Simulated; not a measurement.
**Calculated with an electronic-structure code: LaCu$_{2}$, settings compared**

input.yaml:

```yaml
crystal:
  lattice:
    - [4.3861967, 0.0, 0.0]
    - [-2.19309835, 3.79855739, 0.0]
    - [0.0, 0.0, 3.85520948]
  atoms:
    - { symbol: La, position: [0.0, 0.0, 0.0] }
    - { symbol: Cu, position: [0.3333, 0.6667, 0.5] }
    - { symbol: Cu, position: [0.6666, 0.3333, 0.5] }
kpoints:
  mp_grid: { grid: [5, 5, 5], shift: [0, 0, 0] }
magnetization:
  spin_polarized: true
scf:
  occupations: { method: fermi_dirac }
hamiltonian:
  pseudopotentials: { kind: paw }
  xc: pbe
basis:
  ecutwfc: 420
output:
  forces: true
  stress: true
  eigenvalues: true
  write_density: true
  write_potential: true
  elf: true
  volumetric_format: npy
```

The command:

```bash
dft run input.yaml --threads 1 --pin off --max-ram 2560MiB --backend cpu --events-out ev --progress --plain --runs-dir out
```

Origin of the cell: a database entry, scaled a little.

The smearing width isn't typed, so it takes its default of 0.1 eV.

Output of this run (shortened):

```
Pseudopotentials: kind: paw
Pseudopotential: La, paw, valence charge 11, recommended cutoff 420 eV (normal), La.paw
Pseudopotential: Cu, paw, valence charge 19, recommended cutoff 420 eV (normal), Cu.paw
Functional definition: PBE
  exchange = pbe_x(kappa = kappa, mu = beta*pi^2/3)
  correlation = pbe_c(beta = beta)
Crystal: 3 atoms, lattice volume = 64.232 Å³
Basis set: ecut = 420 eV, 1279 PW (Γ), exchange–correlation on 60×60×54 points (8 copies of the dense FFT grid, shifted against one another)
Bands: 30, of which v1, the nominal top of the filled ones, is band 25 counted from 1 (24 counted from 0)
Symmetry: 4 space group operations
Space group: Amm2 (ITA 38), of the structure as read, at distance tolerance 4.0e-5 Å
k-points: 27 of 125 (time reversal used)
[… 4 lines left out …]
Initial density: superposition of atomic densities (chi_scale 0.1, normalization cell, long waves kept (reshape's long-wave potential 0.00 eV rms))
Functional: x = pbe(κ = 0.804, μ = 0.219515), c = pbe(β = 0.066725)
SCF iter   1: F=—  HF=-19523.406228 eV  Δρ=7.30e-1  dr2=1.55e3  dr2_m=0.00e0  M=0.000 μB ∫|m|=0.000 μB
SCF iter   2: F=—  HF=-19575.685129 eV  Δρ=3.10e-1  dr2=1.46e2  dr2_m=0.00e0  M=0.000 μB ∫|m|=0.000 μB  defer=5
SCF iter   3: F=—  HF=-19523.186967 eV  Δρ=1.88e-1  dr2=6.35e1  dr2_m=0.00e0  M=0.000 μB ∫|m|=0.000 μB  defer=70
SCF iter   4: F=—  HF=-19507.198921 eV  Δρ=7.82e-2  dr2=1.67e1  dr2_m=0.00e0  M=0.000 μB ∫|m|=0.000 μB  defer=66
SCF iter   5: F=—  HF=-19505.939429 eV  Δρ=8.79e-2  dr2=1.70e1  dr2_m=0.00e0  M=0.000 μB ∫|m|=0.000 μB  defer=70
[… 9 lines left out …]
SCF iter  15: F=—  HF=-19501.154915 eV  Δρ=1.21e-4  dr2=2.59e-5  dr2_m=0.00e0  M=0.000 μB ∫|m|=0.000 μB
SCF iter  16: F=—  HF=-19501.154906 eV  Δρ=2.15e-4  dr2=7.16e-5  dr2_m=0.00e0  M=0.000 μB ∫|m|=0.000 μB
SCF iter  17: F=—  HF=-19501.154892 eV  Δρ=1.10e-4  dr2=2.13e-5  dr2_m=0.00e0  M=0.000 μB ∫|m|=0.000 μB
SCF iter  18: F=—  HF=-19501.154889 eV  Δρ=2.26e-5  dr2=9.59e-7  dr2_m=0.00e0  M=0.000 μB ∫|m|=0.000 μB
SCF iter  19: F=-19501.154889 eV  HF=-19501.154889 eV  Δρ=4.65e-6  dr2=5.53e-8  dr2_m=0.00e0  M=0.000 μB ∫|m|=0.000 μB
SCF 1 converged in 19 iterations: F = -19501.154889 eV  dr2 = 5.53e-8
SCF converged after 19 iterations
Magnetization: 0.0000 μB (24.5000 up, 24.5000 down)
Absolute magnetization: 0.0000 μB (∫|ρ↑−ρ↓|)
Spin contamination: 0.0000 ħ² per cell (⟨S²⟩ above its minimum at these occupations)
Per-site moments (μB) at R_I (Å): [(0.0, 1.312715), (0.0, 1.044499), (0.0, 1.044499)]
Free energy (F): -19501.154889 eV
Harris-Foulkes:  -19501.154889 eV  (|F-HF|=7.23e-9)
Internal energy: -19501.098707 eV  (E = F + TS)
E sigma→0 (E₀):  -19501.126798 eV
Entropy (-TS):   -0.056182 eV (-18.727 meV/atom)
Fermi energy:    12.415539 eV
--- Per-component energies (eV) ---
  E_band       = -918.076808
  E_kinetic    = 790.770285
  E_local      = -11071.007881  (includes V_loc(G=0)·N_el)
  E_nonlocal   = 871.341131
  E_hartree    = 4915.629520
  E_xc         = -317.079244
  E_vxc        = -376.730886  (∫ρ·V_xc dr)
  E_paw        = -8740.081952  (= ΣΔE_a)
  E_vpaw       = -963.726084  (= ΣTr[D̂ρ^β])
  E_aug_tail   = 0.000502  (compensation charges beyond the density's cutoff)
  E_ewald      = -5950.671067
  E_smearing   = -0.056182  (= −TS)
  Σ components = -19501.154889   (vs F -19501.154889, Δ=0.00e0)
--- Forces (eV/Å), atoms counted from 1 ---
  atom   1  La    -0.000707     0.000000     0.000000
  atom   2  Cu     0.000353    -0.000844     0.000000
  atom   3  Cu     0.000353     0.000844     0.000000
  max |Σ_I F_I| component: 1.15e-7 eV/Å
--- Stress (GPa, compression-positive) ---
       -1.501614       0.000000       0.000000
        0.000000      -1.498882       0.000000
        0.000000       0.000000      -1.451937
  P = ⅓ Tr σ = -1.4841 GPa (-14.841 kbar)
```

The same input was run again with these changes:

1. `basis.ecutwfc` 420 → "550 eV"; `scf.initial_density.chi_scale` default → 0.0; `hamiltonian.xc` pbe → revpbe
2. `scf.occupations.method` fermi_dirac → gaussian; `scf.occupations.width` default → 0.01; `hamiltonian.hubbard` default → { sites: [{ species: Cu, l: d, u_eff: 5.0 }], double_counting: fll }
3. `kpoints.mp_grid.grid` [5, 5, 5] → [4, 4, 4]; `hamiltonian.xc` pbe → revpbe; `scf.mixing.algorithm` default → anderson; `scf.mixing.beta` default → 0.05; `scf.mixing.ndim` default → 8
4. `basis.ecutrho_ratio` default → 6; `scf.eigensolver.kind` default → davidson

| run | end | SCF iterations | P (GPa) | max force component (eV/Å) | moment (μB) | ΔE(σ→0) (meV/atom) |
| --- | --- | --- | --- | --- | --- | --- |
| base | converged | 19 | -1.48 | 0.001 | 0.00 | 0 |
| 1 | converged | 15 | 0.25 | 0.001 | 0.00 | – |
| 2 | converged | 14 | 0.66 | 0.001 | 0.00 | – |
| 3 | converged | 27 | 0.71 | 0.001 | 0.00 | – |
| 4 | converged | 21 | -1.48 | 0.001 | 0.00 | 0.00 |

Energies are compared only where functional, datasets, charge and starting cell are the same.

Not properties of the system: run 3 (too coarse or loose: `kpoints.mp_grid.grid` = [4, 4, 4]).

Caveats of the base run: no moments, though an odd count or open d shells may carry them; no spin-orbit coupling, though heavy elements are present; spin is on but no moment was typed; the k mesh is coarse if the cell is a metal.

Run 1: forces of this functional can be a tenth off on datasets made under PBE.
Run 3: forces of this functional can be a tenth off on datasets made under PBE.

Time of the base run: 16 s on 1 thread of AMD EPYC 7R13 Processor (Zen 3), with other jobs on the host, peak memory 0.42 GiB, from the program's own first density.
